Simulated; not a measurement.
## ZnSnP₂: a jump of Zn

The calculation used DFT PBEsol, scalar-relativistic, plane waves, PAW. Settings: 420 eV cutoff, 3×3×3 k-mesh, Gaussian smearing of 0.02 eV, no spin polarisation.

In a supercell of 16 host sites, interstitial Zn hops to an equivalent place, moving 3.99 Å between the relaxed ends. Climbing-image nudged elastic band at fixed cell with images 0 (start) to 6 (end), the path measured over all atoms, converged to 0.05 eV/Å; the order of the saddle wasn't checked, and the small cell leaves errors of about a tenth of an eV.

Start:

```xyz
17
Lattice="-3.9879 -3.9879 -5.5996 3.9879 -3.9879 5.5996 -3.9879 3.9879 5.5996" Properties=species:S:1:pos:R:3 pbc="T T T"
Zn   -3.9833   -0.0018   -0.0024
Zn   -0.0037   -3.9852    0.0036
Zn   -3.9931   -3.9875   -5.5841
Zn   -3.9857   -3.9906   -0.0185
Sn   -2.0998   -5.8753    2.8053
Sn   -5.8723   -2.0970    2.7913
Sn   -1.8987   -1.8962    8.3910
Sn   -2.0890   -2.0924    2.8059
P    -0.0097   -5.9620    1.3126
P    -3.9749   -2.0110    1.1723
P     0.0004   -1.9812    6.7735
P     0.0037   -2.0102    1.3152
P    -2.0159    0.0048    4.2910
P     2.0091   -3.9900    4.4153
P    -1.9733   -3.9917   -1.3201
P    -2.0090   -3.9840    4.4318
Zn   -0.0049    0.0014    2.8026
```

Atom 17 jumps to (-0.005, 3.989, 2.803) Å.

**Question.** Give the energy along the band and the structure at its top.

**Answer.**
```
image path (Å) E − E(0) (eV) Zn x (Å) Zn y (Å) Zn z (Å) force on Zn (eV/Å)
    0      0.00          0.000    -0.005     0.001     2.803                0.00
    1      1.42          0.325     0.070     0.765     3.361                0.18
    2      2.84          0.293     0.004     1.539     4.261                0.12
    3      4.25          0.107     0.560     1.991     4.598                0.01
    4      5.67          0.291     0.001     2.441     4.271                0.11
    5      7.09          0.333     0.068     3.091     3.426                0.02
    6      8.73          0.000    -0.005     3.989     2.803                0.00
```

Barrier 0.33 eV. Image 5:
```xyz
17
Lattice="-3.9879 -3.9879 -5.5996 3.9879 -3.9879 5.5996 -3.9879 3.9879 5.5996" Properties=species:S:1:pos:R:3 pbc="T T T"
Zn   -3.9636    0.2271    0.0654
Zn   -0.0566   -4.0799    0.0883
Zn   -3.9262   -4.1197   -5.4504
Zn   -4.1455   -3.4206   -0.3156
Sn   -2.2458   -6.1355    2.4917
Sn   -5.9613   -2.0333    2.9054
Sn   -1.5514   -2.2862    8.2793
Sn   -2.0529   -2.0068    2.8370
P     0.1341   -6.0523    1.3508
P    -4.0349   -1.7519    1.2807
P     0.0011   -1.5678    6.3410
P     0.0016   -2.1064    1.3749
P    -2.1612    0.0397    4.2891
P     2.1236   -4.1394    4.3029
P    -2.0812   -4.0707   -1.1152
P    -2.0481   -4.1135    4.2351
Zn    0.0682    3.0905    3.4259
```

Cost: 1 run of about 3.3 core-hours, on Arm Neoverse V1 (shared hosts).